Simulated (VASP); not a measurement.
Runs of VASP 6.6.1 on GaP. Symmetry: P6_3mc, No. 186, hexagonal system. The conventional cell has a = 3.825 Å, b = 3.825 Å, c = 6.311 Å, α = 90.00°, β = 90.00°, γ = 120.00°. Around Ga (site symmetry 3m) lie 4 P at 2.35 to 2.36 Å. Around P (site symmetry 3m) lie 4 Ga at 2.35 to 2.36 Å. Measurements of this composition are mostly on another form, of space group No. 216.

```tsv
task	cell	gap on the mesh (eV)	pressure (GPa)
relaxation of the atoms	atoms relaxed from: a relaxed cell with its volume scaled by 1.02	1.25	-1.7
vibrations by finite differences	P6_3mc, 19.99 Å³/atom	1.25	-1.7
relaxation of cell and atoms	relaxed	1.30	0.0
relaxation of the atoms	atoms relaxed from: a relaxed cell with its volume scaled by 0.98	(a)	1.9
```

Alike in all rows: level LDA; potentials or basis VASP PAW LDA potentials, release 64 (Ga_d, P); no spin polarisation; k mesh 9 × 9 × 6; cutoff (eV) 520; smearing gaussian 0.02 eV.

Problem. Fill in the values left out.

Solution. (a) 1.34.

Caveats: an odd mesh through Γ misses points on the zone boundary, where band edges often lie.

A k mesh can miss the band edges, and the runs leave out spin-orbit coupling on Ga.

Wall-clock times with 4 atoms in the input: LDA relaxation (2 runs), 1.7 min each; LDA cell relaxation, 2.7 min; LDA single point, 39 min. They ran on one MPI rank of Intel Xeon Platinum 8259CL (Skylake/Cascade Lake). Launch command: `mpirun -np 1 vasp_std > vasp.out`. Each time covers all that its run computed. The hosts were shared, so the times are rough.
